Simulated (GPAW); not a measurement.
AlAs:

```
As Al
1.0
     0.00000    2.83040    2.83040
     2.83040    0.00000    2.83040
     2.83040    2.83040    0.00000
As Al
1 1
Cartesian
  4.2456 4.2456 4.2456
  0.0000 0.0000 0.0000
```

Base run:

- Program: GPAW 26.7.0
- Functional: LDA
- Potentials or basis: the program's PAW data sets (release 1.2.1) made for this functional
- Cutoff: 400 eV
- Basis: pw
- k mesh: 7 × 7 × 7
- Occupations: fermi-dirac, width 0.001 eV
- Spin: no spin polarisation

Its results: band gap on the k mesh 1.45 eV, indirect (least direct gap 1.87 eV); electronic dielectric tensor (diagonal) 8.89.

**Question.** After a change of settings the same cell gave: band gap on the k mesh, kohn-sham part alone 1.80 eV, indirect (least direct gap 2.55 eV); electronic dielectric tensor (diagonal) 7.43. Which change was it?
A. functional from LDA to GLLB-SC
B. functional from LDA to AM05; potentials or basis from the program's PAW data sets (release 1.2.1) made for this functional to PAW data sets generated in the run's folder for this functional
C. functional from LDA to PBE; potentials or basis from the program's PAW data sets (release 1.2.1) made for this functional to GPAW PAW data sets (gpaw-data 1.2.1)
D. functional from LDA to PBEsol; potentials or basis from the program's PAW data sets (release 1.2.1) made for this functional to PAW data sets generated in the run's folder for this functional

**Answer.** A.

Caveats: the long-wavelength limit can be off by a per cent or two; a model potential gives levels but no total energy (some runs); response on these states lacks terms of the Hamiltonian (some runs).

Cost: 6 timed runs behind this (inputs of 2 atoms) took 99 s to 1.9 min of wall time each (median 1.7 min), on one thread of Arm Neoverse V1. The hosts were shared, so the times are rough.
